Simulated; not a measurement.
# An input for VO

VO is taken in the coordinates of a database entry, unrelaxed (space group Fm-3m), 2 atoms in the cell. Forces or pressure are large there, so the entry is far from the computed equilibrium and may be faulty or of a sample under other conditions. Source: COD entry 1537725; the sample's temperature and pressure aren't taken into account, and it need not be the stable phase.

Theory: DFT, PBE+U, PAW, plane waves, scalar-relativistic.

```yaml
crystal:
  lattice:
    - [0.0, 2.0355, 2.0355]
    - [2.0355, 0.0, 2.0355]
    - [2.0355, 2.0355, 0.0]
  atoms:
    - { symbol: O, position: [0.0, 0.0, 0.0] }
    - { symbol: V, position: [0.5, 0.5, 0.5], spin: 2.0 }
magnetization:
  spin_polarized: true
hamiltonian:
  xc: pbe
  pseudopotentials: { kind: paw }
  hubbard: { sites: [{ species: V, l: d, u_eff: 3.25 }] }
basis:
  ecutwfc: 420
kpoints:
  mp_grid: { grid: [8, 8, 8] }
scf:
  occupations: { method: fermi_dirac, width: 0.05 }
  lower_state_search: "off"
  n_extra_bands: 0
  max_iter: 100
output:
  forces: true
  stress: true
```

A semilocal functional without U tends to delocalise d and f electrons, and can give a metal where the real compound is an insulator. With one magnetic atom in the cell its copies can only be parallel; orders in a larger cell may lie lower. Only one magnetic start was run, with no search, so the state need not be the lowest.

Launched as:
```sh
dft run input.yaml --threads 2 --pin off --max-ram 5120MiB --backend cpu --events-out ev --progress --plain --runs-dir out
```

Machine: 2 threads of Intel(R) Xeon(R) 6975P-C (Granite Rapids), with other jobs on the host.

Task: Does the program run this input?

Result: No, it refuses it: inconsistent input (scf.n_extra_bands): n_bands = 10 cannot host the net starting moment |Σ_I m_I| = 2.0000 μB: with N_el = 19 the majority spin channel must hold (N_el + |M|)/2 = 10.5000 electrons at no more than one per band — at least 11 bands (10 bands cap the reachable moment at 2·n_bands − N_el = 1.0000 μB) [...]

Task: What has to change?

Result: The setting at fault is “0 bands beyond the filled ones”: with Fermi–Dirac smearing of 0.05 eV and the automatic number of bands the same cell converges in 15 iterations, spin-polarised, site moments V2 2.16 μB, total 2.99 μB per cell, no gap on the k-mesh. Changes that cure it: 12 bands beyond the filled ones (15 iterations).
